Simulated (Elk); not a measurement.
# Core levels of LiHg

```
Li Hg
1.0
     3.30133    0.00000    0.00000
     0.00000    3.30133    0.00000
     0.00000    0.00000    3.30133
Li Hg
1 1
Direct
  0.50000 0.50000 0.50000
  0.00000 0.00000 0.00000
```

Atom numbers follow the list: Li1, Hg2.

Structure from Materials Project entry mp-2012 (possibly hypothetical), not relaxed further.

Computed with DFT, PBE, all-electron APW+lo, Dirac cores, scalar-relativistic bands (Elk 11.2.3 with local patches).

Settings: a Γ-centred 9×9×9 k mesh, Fermi–Dirac smearing of 0.0816 eV, R·Kmax = 8 on the mean sphere radius, lmax = 10, no spin polarisation; no run of a second program bears this one out, and levels, gaps and moments can depend on Elk's basis and start.

Levels are Kohn–Sham eigenvalues in eV below the Fermi level. Cores are solved by the Dirac equation on point nuclei, without Breit or QED terms; the bands are scalar-relativistic. These are initial-state values: measured binding energies are usually larger (except deep s levels of the heaviest atoms), while splittings and shifts carry over better.

Hg2 (sphere radius 2.80 bohr, 78.99 e inside): 1s 83047.2, 2s 14704.7, 2p1/2 14105.6, 2p3/2 12157.4, 3s 3487.4, 3p1/2 3218.2, 3p3/2 2786.6, 3d3/2 2342.1, 3d5/2 2249.7, 4s 765.03, 4p1/2 649.69, 4p3/2 545.48, 4d3/2 357.30, 4d5/2 337.87, 4f5/2 95.71, 4f7/2 91.52, 5s 115.38

(1) What are the spin–orbit splittings of the core shells of Hg2?

Shifts from these values (positive: deeper below the Fermi level) under changes of the run:

| change | Hg2 1s (eV) | Hg2 5s (eV) |
| --- | --- | --- |
| volume scaled by 1.02 | -0.03 | -0.04 |
| functional AM05 | ? | +0.06 |
| volume scaled by 1.04 | -0.07 | -0.07 |
| volume scaled by 0.98 | +0.04 | +0.04 |
| functional revPBE | ? | +0.01 |

(2) Fill in "Hg2 1s (eV)" for the row "functional revPBE".

(3) Fill in "Hg2 1s (eV)" for the row "functional AM05".

Results:

(1) 2p 1948.2 eV, 3p 431.6 eV, 3d 92.4 eV, 4p 104.2 eV, 4d 19.4 eV, 4f 4.2 eV.

(2) +1.97.

(3) -62.02.

Timing: 6 timed runs behind this (inputs of 2 atoms) took 24 to 65 s of wall time each (median 36 s), on one thread of Arm Neoverse V1 (where recorded). Launch command of the longest: `OMP_NUM_THREADS=1 elk`. Some hosts were shared with other jobs.
